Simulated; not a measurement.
## What strain does to BiTeBr (P3m1)

BiTeBr (P3m1) from a database of computed structures, relaxed with r2SCAN+rVV10. It is trigonal, P3m1 (No. 156); conventional cell a = 4.284 Å, c = 6.610 Å, 35.02 Å³ an atom. Around Bi lie 3 Te at 3.02 Å and 3 Br at 3.10 Å; around Te lie 3 Bi at 3.02 Å; around Br lie 3 Bi at 3.10 Å.

The axes x, y and z are those of this cell:
```
Bi Te Br
1.0
     4.28426    0.00000    0.00000
    -2.14213    3.71028    0.00000
     0.00000    0.00000    6.60975
Bi Te Br
1 1 1
Direct
  0.00000 0.00000 0.00713
  0.33333 0.66667 0.26945
  0.66667 0.33333 0.72342
```

Unstrained: HSE06 gives an indirect gap of 1.698 eV, from k = (-0.052, 0.026, 1/2) to A; the least direct gap is 1.710 eV at A. Least and direct gap differ so little that the kind isn't settled. Meshes: HSE06 6×6×4. Strains are changes of length per length. After each strain the atoms were relaxed again with r2SCAN+rVV10 within the symmetry that the strain leaves, so tilts or polar shifts that break it weren't tested; points keep the names that they have in the unstrained zone. Calculated for a static, non-magnetic cell.

Changes of the least gap in eV (an overlap counts as a negative gap):
```json
{"strain": "epitaxial -0.37 % in the xy plane, free normal strain +0.21 %", "volume change (%)": "-0.5", "space group": "P3m1", "HSE06": "+0.018"}
```

Epitaxial -0.37 % in the xy plane, free normal strain +0.21 %. HSE06: the gap goes from 1.698 to 1.716 eV (+0.018 eV); the edges go from (-0.052, 0.026, 1/2) → A to (-0.049, 0.023, -1/2) → A.

Spin-orbit coupling is left out; in compounds of Pb, Bi, Tl or Hg it can lower a gap by up to about 1 eV, split its edges or invert the bands.

Where an edge lies off the special points, it is a point of the mesh or the k point where a search put PBE's edge or least direct gap, reused for the other functionals, whose own edges may lie a little apart.

Coordinates of k points refer to the reciprocal vectors of the primitive cell of the runs.

The meshes of the hybrids are coarse, so their gaps aren't converged to the digits shown.

Cost: 6 timed runs behind this (inputs of 3 atoms) took 10 s to 3.4 min of wall time each (median 66 s), on 2 to 4 threads of AMD EPYC 7R13 (Zen 3) or Arm Neoverse N1, plus one NVIDIA H100 GPU for one of the runs. Of these: PBE band structure, 10 s on 2 threads; r2SCAN+rVV10 relaxation, 54 s on 2 threads; HSE06 single point (2 runs), 2 to 3.4 min each on 2 to 4 threads, plus one NVIDIA H100 GPU for one of the runs. Launch command of the longest: `dft run input.yaml --threads 4 --pin off --max-ram 3686MiB --backend cpu --events-out ev --progress --plain --runs-dir out`. Each time covers all that its run computed. The hosts were shared with other jobs. The program was a development build.
